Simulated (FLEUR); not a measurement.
# LiH (Fm-3m) in FLEUR: further runs

One crystal, LiH, is run at these levels: PBEsol; tasks: equation of state.

Program: FLEUR MaX-R8.1 (later development tree). These are calculated values, not measurements. Logs are shortened: lines on timing, memory, paths and dates and some standing lists are left out, and cuts for length are marked.

## (1) Starting point

Symmetry: Fm-3m, No. 225, cubic system. Conventional cell: a = 4.074 Å, b = 4.074 Å, c = 4.074 Å, α = 90.00°, β = 90.00°, γ = 90.00°. Li (site symmetry m-3m) is surrounded by 6 H at 2.04 Å. H (site symmetry m-3m) is surrounded by 6 Li at 2.04 Å.

## (2) Equation of state, PBEsol, 7.94 Å³/atom (volume scaled by 0.94)

The input, inp.xml:

```xml
<?xml version="1.0" encoding="UTF-8" standalone="no"?>
<fleurInput fleurInputVersion="0.39">
   <comment>
      LiH                                                                                                 
   </comment>
   <calculationSetup>
      <cutoffs Kmax="4.1" Gmax="14.0" GmaxXC="14.0" numbands="0"/>
      <scfLoop itmax="60" minDistance="0.00001" maxIterBroyd="15" imix="Anderson" alpha="0.05" precondParam="0.0" spinf="2.0" sdNocoIR="T"/>
      <coreElectrons ctail="T" frcor="F" kcrel="0" coretail_lmax="0"/>
      <xcFunctional name="PBEs" relativisticCorrections="F"/>
      <magnetism jspins="1"/>
      <soc l_soc="F" theta="0.0" phi="0.0" spav="F"/>
      <expertModes spex="0" secvar="F"/>
      <geometryOptimization l_f="F" forcealpha="1.0" forcemix="BFGS" epsdisp="0.00001" epsforce="0.00001"/>
      <ldaU l_linMix="F" mixParam="0.05" spinf="1.0"/>
   </calculationSetup>
   <cell>
      <bzIntegration valenceElectrons="4.0" mode="hist" fermiSmearingEnergy="0.00183747">
         <kPointListSelection listName="default-1"/>
         <!-- k-points included here -->
         <xi:include xmlns:xi="http://www.w3.org/2001/XInclude" href="kpts.xml"> </xi:include>
      </bzIntegration>
      <!-- symmetry operations included here -->
      <xi:include xmlns:xi="http://www.w3.org/2001/XInclude" href="sym.xml"> </xi:include>
      <bulkLattice scale="0.9795861087">
         <bravaisMatrix>
            <row-1>    0.0000000000000000     3.8488996842790497     3.8488996842790497</row-1>
            <row-2>    3.8488996842790497     0.0000000000000000     3.8488996842790497</row-2>
            <row-3>    3.8488996842790497     3.8488996842790497     0.0000000000000000</row-3>
         </bravaisMatrix>
      </bulkLattice>
   </cell>
   <atomSpecies>
      <species name="Lithium (Li)" element="Li" atomicNumber="3">
         <mtSphere radius="1.95" gridPoints="669" logIncrement="0.015"/>
         <atomicCutoffs lmax="8" lnonsphr="8"/>
         <electronConfig flipSpins="F">
            <coreConfig></coreConfig>
            <valenceConfig>(1s1/2) (2s1/2)</valenceConfig>
            <stateOccupation state="(2s1/2)" spinUp="0.500000" spinDown="0.500000"/>
         </electronConfig>
         <energyParameters s="2" p="2" d="3" f="4"/>
         <lo type="SCLO" l="0" n="1" eDeriv="0"/>
         <lo type="SCLO" l="1" n="2" eDeriv="2"/>
         <lo type="SCLO" l="2" n="3" eDeriv="2"/>
      </species>
      <species name="Hydrogen (H)" element="H" atomicNumber="1">
         <mtSphere radius="1.5" gridPoints="513" logIncrement="0.017"/>
         <atomicCutoffs lmax="8" lnonsphr="8"/>
         <electronConfig flipSpins="F">
            <coreConfig></coreConfig>
            <valenceConfig>(1s1/2)</valenceConfig>
            <stateOccupation state="(1s1/2)" spinUp="0.500000" spinDown="0.500000"/>
         </electronConfig>
         <energyParameters s="1" p="2" d="3" f="4"/>
         <lo type="SCLO" l="0" n="1" eDeriv="2"/>
         <lo type="SCLO" l="1" n="2" eDeriv="2"/>
      </species>
   </atomSpecies>
   <atomGroups>
      <atomGroup species="Lithium (Li)">
         <relPos label="                   1">.0000000000 .0000000000 .0000000000</relPos>
         <force calculate="T" relaxXYZ="TTT"/>
      </atomGroup>
      <atomGroup species="Hydrogen (H)">
         <relPos label="                   2">1.000/2.000 1.000/2.000 1.000/2.000</relPos>
         <force calculate="T" relaxXYZ="TTT"/>
      </atomGroup>
   </atomGroups>
   <output dos="F" band="F" slice="F">
      <checks vchk="F" cdinf="F"/>
      <bandDOS minEnergy="-.5*Htr" maxEnergy="0.5*Htr" sigma="0.015" storeEVData="T"/>
      <vacuumDOS vacdos="F" integ="F" star="F" nstars="0" locx1="0.0" locy1="0.0" locx2="0.0" locy2="0.0" nstm="0" tworkf="0.0"/>
      <unfoldingBand unfoldBand="F" supercellX="1" supercellY="1" supercellZ="1"/>
      <plotting iplot="0" polar="F">
         <plot TwoD="T" vec1="  1.0  0.0  0.0" vec2="  0.0  1.0  0.0" vec3="  0.0  0.0  1.0" zero="  0.0  0.0  0.0" file="plot"/>
      </plotting>
      <chargeDensitySlicing numkpt="0" minEigenval="0.0" maxEigenval="0.0" nnne="0" pallst="F"/>
      <specialOutput eonly="F"/>
      <moessbauerParams electricFieldGradient="T" isomerShift="T" coreHyperfine="T" valenceHyperfine="T"/>
      <magneticCircularDichroism mcd="F" energyLo="-10.0" energyUp="0.0"/>
   </output>
  <!-- We include the file relax.xml here to enable relaxations (see documentation) -->
  <xi:include xmlns:xi="http://www.w3.org/2001/XInclude" href="relax.xml"> <xi:fallback/> </xi:include>
</fleurInput>
```

Potentials or basis: all-electron, FLAPW.

On the command line:

```
> inpgen -f crystal.txt -profile fastHighL
> # inp.xml edited to the form shown
> fleur_MPI
```

Log:

```text
Welcome to FLEUR        (www.flapw.de)
      MaX-Release 8.1          (www.max-centre.eu)

 ========== k-point set info ==========
 Selected k-point list: default-1
 k-point list type: mesh
 11 x 11 x 11
 Number of k points: 56

 ------------Calculation Setup---------------------------
 Number of MPI-tasks      :            1
 Number of PE/node        :            1
 Number of OMP-threads    :            1
 Most efficient MPI parallelization for:
           1           2           4           7           8          14          28          56
 Additional eigenvalue parallelization possible
 Number of basis functions:          167
 Approximate size of matrices (H+S) per k-point:         0.000 GB
 --------------------------------------------------------
Nuclear radius smaller than smallest radial mesh point for atom type 1 -- skipping its core isomer shift
Nuclear radius smaller than smallest radial mesh point for atom type 2 -- skipping its core isomer shift
Nuclear radius smaller than smallest radial mesh point for atom type 1 -- skipping its isomer shift
Nuclear radius smaller than smallest radial mesh point for atom type 2 -- skipping its isomer shift
 Iteration:     1   Distance:       9.88580559 me/bohr^3
Nuclear radius smaller than smallest radial mesh point for atom type 1 -- skipping its core isomer shift
Nuclear radius smaller than smallest radial mesh point for atom type 2 -- skipping its core isomer shift
Nuclear radius smaller than smallest radial mesh point for atom type 1 -- skipping its isomer shift
Nuclear radius smaller than smallest radial mesh point for atom type 2 -- skipping its isomer shift
 Iteration:     2   Distance:       9.19219477 me/bohr^3
Nuclear radius smaller than smallest radial mesh point for atom type 1 -- skipping its core isomer shift
Nuclear radius smaller than smallest radial mesh point for atom type 2 -- skipping its core isomer shift
Nuclear radius smaller than smallest radial mesh point for atom type 1 -- skipping its isomer shift
Nuclear radius smaller than smallest radial mesh point for atom type 2 -- skipping its isomer shift
 Iteration:     3   Distance:       0.68870931 me/bohr^3
Nuclear radius smaller than smallest radial mesh point for atom type 1 -- skipping its core isomer shift
Nuclear radius smaller than smallest radial mesh point for atom type 2 -- skipping its core isomer shift
Nuclear radius smaller than smallest radial mesh point for atom type 1 -- skipping its isomer shift
Nuclear radius smaller than smallest radial mesh point for atom type 2 -- skipping its isomer shift
 Iteration:     4   Distance:       0.89747216 me/bohr^3
Nuclear radius smaller than smallest radial mesh point for atom type 1 -- skipping its core isomer shift
Nuclear radius smaller than smallest radial mesh point for atom type 2 -- skipping its core isomer shift
Nuclear radius smaller than smallest radial mesh point for atom type 1 -- skipping its isomer shift
Nuclear radius smaller than smallest radial mesh point for atom type 2 -- skipping its isomer shift
 Iteration:     5   Distance:       0.14500435 me/bohr^3
Nuclear radius smaller than smallest radial mesh point for atom type 1 -- skipping its core isomer shift
Nuclear radius smaller than smallest radial mesh point for atom type 2 -- skipping its core isomer shift
Nuclear radius smaller than smallest radial mesh point for atom type 1 -- skipping its isomer shift
Nuclear radius smaller than smallest radial mesh point for atom type 2 -- skipping its isomer shift
 Iteration:     6   Distance:       0.18284942 me/bohr^3
Nuclear radius smaller than smallest radial mesh point for atom type 1 -- skipping its core isomer shift
Nuclear radius smaller than smallest radial mesh point for atom type 2 -- skipping its core isomer shift
Nuclear radius smaller than smallest radial mesh point for atom type 1 -- skipping its isomer shift
Nuclear radius smaller than smallest radial mesh point for atom type 2 -- skipping its isomer shift
 Iteration:     7   Distance:       0.01307676 me/bohr^3
Nuclear radius smaller than smallest radial mesh point for atom type 1 -- skipping its core isomer shift
Nuclear radius smaller than smallest radial mesh point for atom type 2 -- skipping its core isomer shift
Nuclear radius smaller than smallest radial mesh point for atom type 1 -- skipping its isomer shift
Nuclear radius smaller than smallest radial mesh point for atom type 2 -- skipping its isomer shift
 Iteration:     8   Distance:       0.00107982 me/bohr^3
Nuclear radius smaller than smallest radial mesh point for atom type 1 -- skipping its core isomer shift
Nuclear radius smaller than smallest radial mesh point for atom type 2 -- skipping its core isomer shift
Nuclear radius smaller than smallest radial mesh point for atom type 1 -- skipping its isomer shift
Nuclear radius smaller than smallest radial mesh point for atom type 2 -- skipping its isomer shift
 Iteration:     9   Distance:       0.00091770 me/bohr^3
Nuclear radius smaller than smallest radial mesh point for atom type 1 -- skipping its core isomer shift
Nuclear radius smaller than smallest radial mesh point for atom type 2 -- skipping its core isomer shift
Nuclear radius smaller than smallest radial mesh point for atom type 1 -- skipping its isomer shift
Nuclear radius smaller than smallest radial mesh point for atom type 2 -- skipping its isomer shift
 Iteration:    10   Distance:       0.00004493 me/bohr^3
Nuclear radius smaller than smallest radial mesh point for atom type 1 -- skipping its core isomer shift
Nuclear radius smaller than smallest radial mesh point for atom type 2 -- skipping its core isomer shift
Nuclear radius smaller than smallest radial mesh point for atom type 1 -- skipping its isomer shift
Nuclear radius smaller than smallest radial mesh point for atom type 2 -- skipping its isomer shift
 Iteration:    11   Distance:       0.00000417 me/bohr^3

 ********************************************************************
 Run finished successfully
 Stop message:
   all done
 ********************************************************************
```

Run time: 7.6 s. Hardware: 1 thread of Arm Neoverse V2, shared host; peak memory 0.05 GiB.

Results:

```yaml
Free_energy: -219.5064 eV
Band_gap_on_the_k_mesh: 2.94 eV, direct
Valence_electrons_inside_the_program's_atomic_spheres: Li 2.25; H 0.86 (radii Li 1.95, H 1.5 bohr)
```

Caveat: an odd mesh through Γ misses points on the zone boundary, where band edges often lie.

## (3) Equation of state, PBEsol, 8.11 Å³/atom (volume scaled by 0.96)

Edit inp.xml of step 2 so:

```diff
@@ -24,3 +24,3 @@
       <xi:include xmlns:xi="http://www.w3.org/2001/XInclude" href="sym.xml"> </xi:include>
-      <bulkLattice scale="0.9795861087">
+      <bulkLattice scale="0.9864848297">
          <bravaisMatrix>
```

Potentials or basis: all-electron, FLAPW.

On the command line:

```
> inpgen -f crystal.txt -profile fastHighL
> # inp.xml edited to the form shown
> fleur_MPI
```

Wall time 7.8 s (1 thread of Arm Neoverse V2, shared host); peak memory 0.05 GiB.

The run converged. Its results:

```
Free energy                                           : -219.5049 eV
Band gap on the k mesh                                : 2.95 eV, direct
Valence electrons inside the program's atomic spheres : Li 2.24; H 0.86 (radii Li 1.95, H 1.5 bohr)
```

Caveat: an odd mesh through Γ misses points on the zone boundary, where band edges often lie.

## (4) Equation of state, PBEsol, 8.28 Å³/atom (volume scaled by 0.98)

Edit inp.xml of step 3 so:

```diff
@@ -24,3 +24,3 @@
       <xi:include xmlns:xi="http://www.w3.org/2001/XInclude" href="sym.xml"> </xi:include>
-      <bulkLattice scale="0.9864848297">
+      <bulkLattice scale="0.9932883884">
          <bravaisMatrix>
```

On the command line:

```
> inpgen -f crystal.txt -profile fastHighL
> # inp.xml edited to the form shown
> fleur_MPI
```

It took 8.2 s on 1 thread of Arm Neoverse V2, shared host; peak memory 0.05 GiB.

It converged, with:

```
Free energy                                           : -219.5019 eV
Band gap on the k mesh                                : 2.96 eV, direct
Valence electrons inside the program's atomic spheres : Li 2.23; H 0.85 (radii Li 1.95, H 1.5 bohr)
```

Caveat: an odd mesh through Γ misses points on the zone boundary, where band edges often lie.

## (5) Equation of state, PBEsol, 8.45 Å³/atom

Edit inp.xml of step 4 so:

```diff
@@ -24,3 +24,3 @@
       <xi:include xmlns:xi="http://www.w3.org/2001/XInclude" href="sym.xml"> </xi:include>
-      <bulkLattice scale="0.9932883884">
+      <bulkLattice scale="1.0000000000">
          <bravaisMatrix>
```

On the command line:

```
> inpgen -f crystal.txt -profile fastHighL
> # inp.xml edited to the form shown
> fleur_MPI
```

Wall time 8.3 s (1 thread of Arm Neoverse V2, shared host); peak memory 0.05 GiB.

Results (log left out):

```yaml
Free_energy: -219.4977 eV
Band_gap_on_the_k_mesh: 2.98 eV, direct
Valence_electrons_inside_the_program's_atomic_spheres: Li 2.23; H 0.85 (radii Li 1.95, H 1.5 bohr)
```

Caveat: an odd mesh through Γ misses points on the zone boundary, where band edges often lie.

## (6) Equation of state, PBEsol, 8.62 Å³/atom (volume scaled by 1.02)

Edit inp.xml of step 5 so:

```diff
@@ -24,3 +24,3 @@
       <xi:include xmlns:xi="http://www.w3.org/2001/XInclude" href="sym.xml"> </xi:include>
-      <bulkLattice scale="1.0000000000">
+      <bulkLattice scale="1.0066227096">
          <bravaisMatrix>
```

Potentials or basis: all-electron, FLAPW.

On the command line:

```
> inpgen -f crystal.txt -profile fastHighL
> # inp.xml edited to the form shown
> fleur_MPI
```

Wall time 8.4 s (1 thread of Arm Neoverse V2, shared host); peak memory 0.05 GiB.

It converged, with:

| Item | Value |
| --- | --- |
| Free energy | -219.4922 eV |
| Band gap on the k mesh | 2.99 eV, direct |
| Valence electrons inside the program's atomic spheres | Li 2.22; H 0.84 (radii Li 1.95, H 1.5 bohr) |

Caveat: an odd mesh through Γ misses points on the zone boundary, where band edges often lie.

## (7) Equation of state, PBEsol, 8.79 Å³/atom (volume scaled by 1.04)

Edit inp.xml of step 6 so:

```diff
@@ -24,3 +24,3 @@
       <xi:include xmlns:xi="http://www.w3.org/2001/XInclude" href="sym.xml"> </xi:include>
-      <bulkLattice scale="1.0066227096">
+      <bulkLattice scale="1.0131594038">
          <bravaisMatrix>
```

On the command line:

```
> inpgen -f crystal.txt -profile fastHighL
> # inp.xml edited to the form shown
> fleur_MPI
```

Wall time 8.6 s (1 thread of Arm Neoverse V2, shared host); peak memory 0.05 GiB.

It converged, with:

```
Free energy                                           : -219.4855 eV
Band gap on the k mesh                                : 3.00 eV, direct
Valence electrons inside the program's atomic spheres : Li 2.21; H 0.84 (radii Li 1.95, H 1.5 bohr)
```

Caveat: an odd mesh through Γ misses points on the zone boundary, where band edges often lie.

## (8) Equation of state, PBEsol, 8.96 Å³/atom (volume scaled by 1.06)

Edit inp.xml of step 7 so:

```diff
@@ -24,3 +24,3 @@
       <xi:include xmlns:xi="http://www.w3.org/2001/XInclude" href="sym.xml"> </xi:include>
-      <bulkLattice scale="1.0131594038">
+      <bulkLattice scale="1.0196128224">
          <bravaisMatrix>
```

On the command line:

```
> inpgen -f crystal.txt -profile fastHighL
> # inp.xml edited to the form shown
> fleur_MPI
```

Run time: 8.6 s. Hardware: 1 thread of Arm Neoverse V2, shared host; peak memory 0.05 GiB.

It converged, with:

```yaml
Free_energy: -219.4779 eV
Band_gap_on_the_k_mesh: 3.01 eV, direct
Valence_electrons_inside_the_program's_atomic_spheres: Li 2.21; H 0.84 (radii Li 1.95, H 1.5 bohr)
```

Caveat: an odd mesh through Γ misses points on the zone boundary, where band edges often lie.

## (9) Equation of state, PBEsol

Potentials or basis: all-electron, FLAPW.

This step only gathers the single runs of the series.

Results:

- Equilibrium volume: 7.87 Å³/atom (rough: see the caveat)
- Bulk modulus: 37 GPa (rough)

Energy against volume, from the lowest point:
| volume (Å³/atom) | energy (meV/atom) |
| --- | --- |
| 7.942 | 0.00 |
| 8.111 | 0.73 |
| 8.280 | 2.20 |
| 8.449 | 4.34 |
| 8.618 | 7.10 |
| 8.787 | 10.41 |
| 8.956 | 14.25 |

Caveat: the minimum lies near or beyond the end of the volumes run.
